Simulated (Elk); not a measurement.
**Li in Elk: convergence with rgkmax**

The system is Li.

```
CELL_PARAMETERS angstrom
-1.75465 1.75465 1.75465
1.75465 -1.75465 1.75465
1.75465 1.75465 -1.75465
ATOMIC_POSITIONS crystal
Li 0.00000 0.00000 0.00000
```

* Program: Elk 11.2.3 (patched build)
* Task: convergence study
* Functional: PBE
* Potentials or basis: APW+lo
* rgkmax: 4
* k mesh: 11 × 11 × 11
* Occupations: fermi-dirac, width 0.05 eV
* Spin: no spin polarisation

These are the settings of the first run; the series varies rgkmax, with any setting tied to it.

Hardware: 4 threads of Intel(R) Xeon(R) 6975P-C (Granite Rapids), with other jobs on the host.

| rgkmax | energy less the tightest run, at zero smearing (meV/atom) | SCF cycles | CPU time (s) | peak memory (GiB) |
| --- | --- | --- | --- | --- |
| 4 | 151.79 | 14 | 2.8 | 0.07 |
| 5 | 33.45 | 14 | 3.1 | 0.07 |
| 6 | 6.51 | 14 | 3.8 | 0.07 |
| 7 | 1.19 | 14 | 5 | 0.08 |
| 8 | 0.21 | 14 | 7.4 | 0.09 |
| 9 | 0.04 | 14 | 12 | 0.12 |
| 10 | 0.01 | 14 | 19 | 0.14 |
| 11 | 0.00 | 14 | 33 | 0.18 |

Against the tightest run, the energy stays within 1 meV/atom from 8 on. The tightest run that finished is the yardstick and may itself not be fully converged.
